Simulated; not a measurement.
All numbers below come from DFT PBE, scalar-relativistic, plane waves, PAW. Settings: cutoff 420 eV, Γ-centred meshes spaced at most about 0.3 Å⁻¹, and about 0.25 Å⁻¹ or finer for metals (2π included), Gaussian smearing. No spin polarisation.

All energies are static (0 K, no zero-point motion).

Two forms of InGaAs₂ were relaxed alike.

A.

Space group P4/mmm (No. 123). a = 5.634 Å, b = 5.634 Å, c = 2.807 Å, α = 90.00°, β = 90.00°, γ = 90.00°
```tsv
atom	site	symmetry	x	y	z
In	1d	4/mmm	0.5000	0.5000	0.5000
Ga	1b	4/mmm	0.0000	0.0000	0.5000
As	2e	mmm.	0.5000	0.0000	0.5000
```

B.

Space group P4/mmm (No. 123). a = 5.382 Å, b = 5.382 Å, c = 2.990 Å, α = 90.00°, β = 90.00°, γ = 90.00°
```json
{"atom": "In", "site": "1d", "symmetry": "4/mmm", "x": "0.5000", "y": "0.5000", "z": "0.5000"}
{"atom": "Ga", "site": "1a", "symmetry": "4/mmm", "x": "0.0000", "y": "0.0000", "z": "0.0000"}
{"atom": "As", "site": "2f", "symmetry": "mmm.", "x": "0.0000", "y": "0.5000", "z": "0.0000"}
```

Question: Which is lower in energy, and by how much?

Answer: A is lower, by 26 meV/atom. A has space group P4/mmm (No. 123), 22.3 Å³/atom and no gap on its mesh; B has space group P4/mmm (No. 123), 21.7 Å³/atom and no gap. Counting As atoms around Ga and In (those within 1.25 times the shortest such distance or 1.15 times the sum of covalent radii, 1.27 where that leaves under three), A has In 4, Ga 4 and B has In 8, Ga 4. Even the lower one lies +0.10 eV/atom against the reference forms of the elements (uncorrected), so neither is stable at this level. In A, In is surrounded by 2 In at 2.81 Å and 4 As at 2.82 Å; Ga has 2 Ga at 2.81 Å and 4 As at 2.82 Å; As has 2 As at 2.81 Å, 2 Ga at 2.82 Å and 2 In at 2.82 Å. In B, In has 2 In at 2.99 Å and 8 As at 3.08 Å; around Ga lie 4 As at 2.69 Å and 2 Ga at 2.99 Å; As has 2 Ga at 2.69 Å, 2 As at 2.99 Å and 4 In at 3.08 Å. Both come from invented guesses. The lowest form computed isn't among them: it has In and Ga ordered on zinc blende sites, space group P-4m2 (No. 115), 26.6 Å³/atom, is reached from a Materials Project cell and lies 0.38 eV/atom below the best shown.

For metals, differences of a few meV/atom aren't resolved. Cells relaxed within their symmetry can be saddle points. Some candidate types were left out of the draw beforehand, so a known form may be missing.
